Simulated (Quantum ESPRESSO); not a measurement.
**CoPd under changes of volume**

One of the cells (13.473 Å³/atom); the others are scaled copies at fixed shape and fractional positions:

```
CELL_PARAMETERS angstrom
1.34593 0.77707 4.29392
-1.34593 0.77707 4.29392
0.00000 -1.55415 4.29392
ATOMIC_POSITIONS crystal
Pd 0.50000 0.50000 0.50000
Co 0.00000 0.00000 0.00000
```

The cell comes from a database or a generator and needn't be the stable form of this composition.

* Program: Quantum ESPRESSO 7.5
* Functional: PBEsol
* Potentials or basis: GBRV 1.5 PBEsol
* Cutoff: 762 eV
* Density cutoff: 6095 eV
* k mesh: 11 × 11 × 11
* Occupations: fermi-dirac, width 0.05 eV
* Spin: collinear spin, ferromagnetic start
* Starting moments: [0.0, 2.0] μB

```csv
volume (Å³/atom),energy over the lowest point (meV/atom),pressure (GPa),moment (μB per cell)
12.665,0.34,2.5,2.19
12.934,0.00,-2.0,2.19
13.203,?,?,?
13.473,20.06,-9.6,2.20
13.742,38.83,-12.7,2.20
14.012,62.50,-15.4,2.21
14.281,90.46,-17.8,2.21
```

Task: What does the run at 13.203 Å³/atom give?

Result: Energy over the lowest point 6.86 meV/atom; pressure -6.0 GPa; moment 2.20 μB per cell.

Worked out: A Birch-Murnaghan fit of order 3 (a polynomial in V^(-2/3)) to the other rows has its minimum at 12.81 Å³/atom with B0 = V·E''(V) = 216 GPa and B' = 5.1 at fixed shape and positions, which overstates the stiffness. It gives 6.85 meV/atom at 13.203 Å³/atom, against the run's 6.86, and -dE/dV = -6.0 GPa, against -6.0. A straight line through the other rows of the moment, of slope 0.0138 μB per Å³/atom, gives 2.20 μB, against the run's 2.20.

Energies are extrapolated to zero smearing.

Timing: 7 timed runs behind this (PBEsol single point; inputs of 2 atoms) took 1.7 min of wall time each, on 2 MPI ranks of AMD EPYC 9R45 (Zen 5). Launch command: `OMP_NUM_THREADS=1 mpirun -n 2 pw.x -nk 2 -in pw.in > pw.out`. The hosts were shared with other jobs.
